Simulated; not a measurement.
The system is Cu.

```
Cu
1.0
    -1.44279    1.44279    1.37608
     1.44279   -1.44279    1.37608
     1.44279    1.44279   -1.37608
Cu
1
Direct
  0.00000 0.00000 0.00000
```

This isn't the form of Cu at room conditions, which is fcc.

| Item | Value |
| --- | --- |
| Program | unnamed code |
| Task | relaxation of cell and atoms |
| Functional | HF |
| Potentials or basis | built-in PAW |
| Cutoff | 420 eV (not typed: the program's choice for these potentials) |
| k mesh | 7 × 7 × 7 |
| Occupations | fermi-dirac, width 0.05 eV |
| Spin | no spin polarisation |

At the start: volume 11.46 Å³/atom.

Q: Where does the relaxation end?

A: It ends after 12 steps and the volume is 15.72 Å³/atom (+37.2 %); space group I4/mmm (No. 139, to 0.05 Å).

The path:
| step | energy change (eV) | largest force (eV/Å) | volume (Å³) |
| --- | --- | --- | --- |
| 1 | 0.0000 | 0.0000 | 11.46 |
| 2 | -0.1498 | 0.0000 | 12.55 |
| 3 | -0.2482 | 0.0000 | 14.15 |
| 4 | -0.2693 | 0.0000 | 15.93 |
| 5 | -0.2693 | 0.0000 | 15.97 |
| 6 | -0.2691 | 0.0000 | 16.00 |
| 7 | -0.2979 | 0.0000 | 16.00 |
| 8 | -0.3012 | 0.0000 | 15.75 |
| 9 | -0.3015 | 0.0000 | 15.73 |
| 10 | -0.2987 | 0.0000 | 15.73 |
| 11 | -0.2988 | 0.0000 | 15.72 |
| 12 | -0.2987 | 0.0000 | 15.72 |

Final structure:
```cif
data_structure
_symmetry_space_group_name_H-M 'P 1'
_symmetry_Int_Tables_number 1
_cell_length_a 2.7398
_cell_length_b 2.7398
_cell_length_c 2.7398
_cell_angle_alpha 106.726
_cell_angle_beta 106.726
_cell_angle_gamma 115.113
_cell_volume 15.72
loop_
_atom_site_label
_atom_site_type_symbol
_atom_site_fract_x
_atom_site_fract_y
_atom_site_fract_z
_atom_site_occupancy
Cu1 Cu 0.00000 0.00000 0.00000 1
```

Caveat: the k mesh is coarse (spacing up to 0.45 Å⁻¹), so the values aren't converged, least of all with exact exchange; the volume moved by over 15 %; the plane-wave basis is chosen anew once the cell has moved, so the energies of steps on either side of that aren't comparable; the pressure holds a Pulay correction of +1.7 GPa for the finite cutoff; the PAW data sets come from PBE, with cores solved anew for the run's functional, which leaves a small shift of forces and pressure.

The HF cell relaxation behind this needed 3 min of wall time on one NVIDIA H100 GPU, with 2 threads of AMD EPYC 7R13 (Zen 3). The host was shared, and the program was a development build.
